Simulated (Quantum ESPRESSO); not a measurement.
# RuN (F-43m) in Quantum ESPRESSO: a series of runs, part 2 of 2

Quantum ESPRESSO 7.5. The steps go on from the part before.

### 3 Phonons, PBE

File pw.in:

```
&CONTROL
  calculation = 'scf'
  prefix = 'pwscf'
  outdir = './tmp'
  pseudo_dir = './pseudo'
  tprnfor = .true.
  tstress = .true.
  disk_io = 'low'
/
&SYSTEM
  ibrav = 0
  nat = 2
  ntyp = 2
  ecutwfc = 45
  ecutrho = 360
  nbnd = 17
  occupations = 'smearing'
  smearing = 'mv'
  degauss = 0.01469973
/
&ELECTRONS
  conv_thr = 4d-10
  electron_maxstep = 120
  mixing_beta = 0.5
/
ATOMIC_SPECIES
Ru   101.0700 ru_pbe_v1.2.uspp.F.UPF
N     14.0070 n_pbe_v1.2.uspp.F.UPF
CELL_PARAMETERS angstrom
   0.0000000000    2.2821370000    2.2821370000
   2.2821370000    0.0000000000    2.2821370000
   2.2821370000    2.2821370000    0.0000000000
ATOMIC_POSITIONS angstrom
Ru     0.0000000000    0.0000000000    0.0000000000
N      1.1410685000    1.1410685000    1.1410685000
K_POINTS automatic
8 8 8 0 0 0
```

File relax.in:

```
&CONTROL
  calculation = 'vc-relax'
  prefix = 'pwscf'
  outdir = './tmp'
  pseudo_dir = './pseudo'
  tprnfor = .true.
  tstress = .true.
  disk_io = 'low'
  nstep = 40
  forc_conv_thr = 0.0001
  etot_conv_thr = 1d-06
/
&SYSTEM
  ibrav = 0
  nat = 2
  ntyp = 2
  ecutwfc = 45
  ecutrho = 360
  nbnd = 17
  occupations = 'smearing'
  smearing = 'mv'
  degauss = 0.01469973
/
&ELECTRONS
  conv_thr = 4d-10
  electron_maxstep = 120
  mixing_beta = 0.5
/
&IONS
  ion_dynamics = 'bfgs'
/
&CELL
  cell_dynamics = 'bfgs'
  press = 0
  press_conv_thr = 0.2
/
ATOMIC_SPECIES
Ru   101.0700 ru_pbe_v1.2.uspp.F.UPF
N     14.0070 n_pbe_v1.2.uspp.F.UPF
CELL_PARAMETERS angstrom
   0.0000000000    2.2821370000    2.2821370000
   2.2821370000    0.0000000000    2.2821370000
   2.2821370000    2.2821370000    0.0000000000
ATOMIC_POSITIONS angstrom
Ru     0.0000000000    0.0000000000    0.0000000000
N      1.1410685000    1.1410685000    1.1410685000
K_POINTS automatic
8 8 8 0 0 0
```

File scf2.in:

```
&CONTROL
  calculation = 'scf'
  prefix = 'pwscf'
  outdir = './tmp'
  pseudo_dir = './pseudo'
  tprnfor = .true.
  tstress = .true.
  disk_io = 'low'
/
&SYSTEM
  ibrav = 0
  nat = 2
  ntyp = 2
  ecutwfc = 45
  ecutrho = 360
  nbnd = 17
  occupations = 'smearing'
  smearing = 'mv'
  degauss = 0.01469973
/
&ELECTRONS
  conv_thr = 1d-13
  electron_maxstep = 120
  mixing_beta = 0.5
  startingpot = 'file'
  startingwfc = 'file'
/
ATOMIC_SPECIES
Ru   101.0700 ru_pbe_v1.2.uspp.F.UPF
N     14.0070 n_pbe_v1.2.uspp.F.UPF
CELL_PARAMETERS angstrom
   0.0000000000    2.2722627866    2.2722627866
   2.2722627866    0.0000000000    2.2722627866
   2.2722627866    2.2722627866    0.0000000000
ATOMIC_POSITIONS angstrom
Ru     0.0000000000    0.0000000000    0.0000000000
N      1.1361313933    1.1361313933    1.1361313933
K_POINTS automatic
8 8 8 0 0 0
```

File ph.in:

```
phonons of RuN
&INPUTPH
  prefix = 'pwscf'
  outdir = './tmp'
  tr2_ph = 1d-16
  fildyn = 'dyn'
  niter_ph = 60
  alpha_mix(1) = 0.4
/
0.0000000000 0.0000000000 0.0000000000
```

File dynmat.in:

```
&INPUT
  fildyn = 'dyn'
  asr = 'crystal'
  filout = 'dynmat.disp'
  fileig = 'dynmat.eig'
/
```

Potentials or basis: GBRV 1.5 PBE.

On the command line:

```
$ OMP_NUM_THREADS=1 pw.x -in pw.in > pw.out
$ OMP_NUM_THREADS=1 pw.x -in relax.in > relax.out
$ OMP_NUM_THREADS=1 pw.x -in scf2.in > scf2.out
$ OMP_NUM_THREADS=1 ph.x -in ph.in > ph.out
$ OMP_NUM_THREADS=1 dynmat.x -in dynmat.in > dynmat.out
```

pw.out:

```text
This program is part of the open-source Quantum ESPRESSO suite
     for quantum simulation of materials; please cite
         "P. Giannozzi et al., J. Phys.:Condens. Matter 21 395502 (2009);
         "P. Giannozzi et al., J. Phys.:Condens. Matter 29 465901 (2017);
         "P. Giannozzi et al., J. Chem. Phys. 152 154105 (2020);
     in publications or presentations arising from this work. More details at

     Message from routine setup:
     using ibrav=0 with symmetry is DISCOURAGED, use correct ibrav instead

     G-vector sticks info
     --------------------
     sticks:   dense  smooth     PW     G-vecs:    dense   smooth      PW
     Sum         925     463    151                18499     6567    1243

     Using Slab Decomposition

     bravais-lattice index     =            0
     lattice parameter (alat)  =       6.0990  a.u.
     unit-cell volume          =     160.4175 (a.u.)^3
     number of atoms/cell      =            2
     number of atomic types    =            2
     number of electrons       =        21.00
     number of Kohn-Sham states=           17
     kinetic-energy cutoff     =      45.0000  Ry
     charge density cutoff     =     360.0000  Ry
     scf convergence threshold =      4.0E-10
     mixing beta               =       0.5000
     number of iterations used =            8  plain     mixing
     Exchange-correlation= SLA  PW   PBE  PBE
                           (   1   4   3   4   0   0   0)

     celldm(1)=   6.098957  celldm(2)=   0.000000  celldm(3)=   0.000000
     celldm(4)=   0.000000  celldm(5)=   0.000000  celldm(6)=   0.000000

     crystal axes: (cart. coord. in units of alat)
               a(1) = (   0.000000   0.707107   0.707107 )
               a(2) = (   0.707107   0.000000   0.707107 )
               a(3) = (   0.707107   0.707107   0.000000 )

     reciprocal axes: (cart. coord. in units 2 pi/alat)
               b(1) = ( -0.707107  0.707107  0.707107 )
               b(2) = (  0.707107 -0.707107  0.707107 )
               b(3) = (  0.707107  0.707107 -0.707107 )

     PseudoPot. # 1 for Ru read from file:
     ru_pbe_v1.2.uspp.F.UPF
     Pseudo is Ultrasoft + core correction, Zval = 16.0
     Generated by new atomic code, or converted to UPF format
     Using radial grid of  967 points,  6 beta functions with:
                l(1) =   0
                l(2) =   0
                l(3) =   1
                l(4) =   1
                l(5) =   2
                l(6) =   2
     Q(r) pseudized with  8 coefficients,  rinner =    1.300   1.300   1.300
                                                       1.300   1.300

     PseudoPot. # 2 for N  read from file:
     n_pbe_v1.2.uspp.F.UPF
     Pseudo is Ultrasoft + core correction, Zval =  5.0
[... 49 lines left out ...]
        k(   28) = (  -0.7071068   0.1767767  -0.0000000), wk =   0.0468750
        k(   29) = (  -0.7071068   0.3535534   0.0000000), wk =   0.0234375

     Dense  grid:    18499 G-vectors     FFT dimensions: (  40,  40,  40)

     Smooth grid:     6567 G-vectors     FFT dimensions: (  27,  27,  27)

     Check: negative core charge=   -0.000001

     Initial potential from superposition of free atoms

     starting charge      20.0000, renormalised to      21.0000

     negative rho (up, down):  7.611E-02 0.000E+00
     Starting wfcs are   17 randomized atomic wfcs

     Self-consistent Calculation

     iteration #  1     ecut=    45.00 Ry     beta= 0.50
     Davidson diagonalization with overlap
     ethr =  1.00E-02,  avg # of iterations =  3.2

     negative rho (up, down):  7.699E-02 0.000E+00
[... 76 lines left out ...]
     iteration # 10     ecut=    45.00 Ry     beta= 0.50
     Davidson diagonalization with overlap
     ethr =  3.20E-11,  avg # of iterations =  1.0

     negative rho (up, down):  7.528E-02 0.000E+00

     End of self-consistent calculation

          k = 0.0000 0.0000 0.0000 (   869 PWs)   bands (ev):

   -56.8904 -26.8434 -26.8434 -26.8434  -0.3742   9.3974   9.3974   9.3974
    14.7051  14.7051  17.6157  20.6604  20.6604  20.6604  31.0210  31.0210
    31.0210
[... 111 lines left out ...]
   -56.8671 -27.0161 -26.9584 -26.9048   0.8277   9.1925  11.1339  11.5840
    13.1851  15.0560  16.0891  17.7781  18.1019  25.7276  27.2972  28.3254
    31.5174

          k =-0.7071 0.0000 0.0000 (   790 PWs)   bands (ev):

   -56.8666 -27.0465 -26.9196 -26.9196   0.8504   8.6177  11.6613  11.6613
    13.6394  15.6814  16.5817  16.9944  16.9944  25.1620  27.9019  30.1751
    32.0565

          k = 0.3536 0.1768 0.0000 (   828 PWs)   bands (ev):
[... 31 lines left out ...]
   -56.8683 -27.0033 -26.9591 -26.8991   0.7736   9.6150  10.3829  11.2949
    13.7297  14.6978  16.3956  17.4659  18.9665  25.5727  26.4336  28.5301
    30.9699

          k =-0.7071 0.1768-0.0000 (   800 PWs)   bands (ev):

   -56.8666 -27.0302 -26.9361 -26.9200   0.8511   8.9552  11.3523  11.6270
    13.6280  15.0571  16.0225  17.0951  18.1909  25.5746  27.8096  29.2677
    30.5287

          k =-0.7071 0.3536 0.0000 (   792 PWs)   bands (ev):

   -56.8666 -27.0031 -26.9635 -26.9205   0.8518   9.4776  10.8266  11.5918
    13.6216  14.5498  15.9992  17.1886  18.7632  26.2691  27.7083  28.8251
    29.0152

     the Fermi energy is    16.3103 ev

!    total energy              =    -214.36302698 Ry
     estimated scf accuracy    <          5.2E-11 Ry
     smearing contrib. (-TS)   =       0.00015252 Ry
     internal energy E=F+TS    =    -214.36317950 Ry

     The total energy is F=E-TS. E is the sum of the following terms:
     one-electron contribution =     -61.57674520 Ry
     hartree contribution      =      42.69636915 Ry
     xc contribution           =     -31.23717098 Ry
     ewald contribution        =    -164.24563246 Ry

     convergence has been achieved in  10 iterations

     negative rho (up, down):  7.528E-02 0.000E+00

     Forces acting on atoms (cartesian axes, Ry/au):

     atom    1 type  1   force =    -0.00000000    0.00000000    0.00000000
     atom    2 type  2   force =     0.00000000   -0.00000000   -0.00000000

     Total force =     0.000000     Total SCF correction =     0.000000

     Computing stress (Cartesian axis) and pressure

     negative rho (up, down):  7.528E-02 0.000E+00
          total   stress  (Ry/bohr**3)                   (kbar)     P=      -33.06
  -0.00022472  -0.00000000  -0.00000000          -33.06       -0.00       -0.00
  -0.00000000  -0.00022472   0.00000000           -0.00      -33.06        0.00
  -0.00000000   0.00000000  -0.00022472           -0.00        0.00      -33.06

=------------------------------------------------------------------------------=
   JOB DONE.
=------------------------------------------------------------------------------=
```

Wall time 2.4 min (1 thread of Arm Neoverse V1, shared host); peak memory 0.1 GiB.

What came out:

| Property | Result |
| --- | --- |
| Free energy | -2916.5605 eV |
| Relaxed volume | 11.73 Å³/atom |
| Relaxed cell | a = 3.213 Å, b = 3.213 Å, c = 3.213 Å, α = 60.00°, β = 60.00°, γ = 60.00° |
| Space group after relaxing (to 0.05 Å) | F-43m (No. 216) |
| Pressure after relaxing | 0.0 GPa |
| Band gap on the k mesh | none (metal or under the smearing width) |
| Highest phonon frequency at Γ | 503 cm⁻¹ |

Step by step:
| step | energy change (eV) | largest force (eV/Å) | pressure (GPa) | volume (Å³) |
| --- | --- | --- | --- | --- |
| 1 | 0.0000 | 0.0000 | -3.31 | 23.77 |
| 2 | -0.0029 | 0.0000 | 1.03 | 23.37 |
| 3 | -0.0032 | 0.0000 | -0.02 | 23.47 |
| 4 | -0.0032 | 0.0000 | 0.01 | 23.46 |

Final structure:
```
Ru N
1.0
     0.00000    2.27226    2.27226
     2.27226    0.00000    2.27226
     2.27226    2.27226    0.00000
Ru N
1 1
Direct
  0.00000 0.00000 0.00000
  0.25000 0.25000 0.25000
```

Phonon frequencies in cm⁻¹ (negative: imaginary):
```csv
q point,frequencies
"(0.000, 0.000, 0.000)",-4 -4 -4 503 503 503
```

Optical modes at Γ, degenerate ones joined:
```
cm⁻¹  components  symmetry     active in
 503           3        T2  IR and Raman
```

Caveat: the mesh is thin for the phonons of a metal.
